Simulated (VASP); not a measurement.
SiC (Moissanite 3C):

```xyz
2
Lattice="0.0000 2.1790 2.1790 2.1790 0.0000 2.1790 2.1790 2.1790 0.0000" Properties=species:S:1:pos:R:3 pbc="T T T"
Si    0.0000    0.0000    0.0000
C     3.2685    3.2685    3.2685
```

Program: VASP 6.6.1. Alike in all runs: potentials or basis VASP PAW PBE potentials, release 64 (Si, C); no spin polarisation; cell as given; cutoff (eV) 520.

Problem. Order these runs on this cell by their pressure, lowest first.
A. level r2SCAN; k mesh 10 × 10 × 10; smearing fermi-dirac 0.05 eV; mesh quality not flagged
B. level HSE06+D3; k mesh 4 × 4 × 4; smearing gaussian 0.1 eV; grid for exact exchange (PRECFOCK) Fast; screening parameter 0.2 1/A; other keys k = 4 × 4 × 4; BMIX = 2; mesh quality coarse
C. level B3LYP; k mesh 5 × 5 × 5; smearing fermi-dirac 0.05 eV; grid for exact exchange (PRECFOCK) Normal; exchange at q = 0 default; mesh quality coarse

Solution. B (-3.2 GPa), A (-0.4 GPa), C (3.0 GPa).

Caveats: some runs use coarse meshes; the PAW data sets were made with another functional, which shifts forces and pressure a little; an unscreened hybrid on a path of extra k points without a Coulomb cutoff has errors near the mesh points, so the bands along the path aren't reliable (some runs).

Run times: 3 timed runs behind this (inputs of 2 atoms) took 29 s to 5.6 min of wall time each, on one MPI rank of various Intel Xeon processors. Of these: r2SCAN single point, 29 s; B3LYP band structure, 5.6 min. Launch command: `mpirun -np 1 vasp_std > vasp.out`. Each time covers all that its run computed. The hosts were shared with other jobs, which can slow a run.
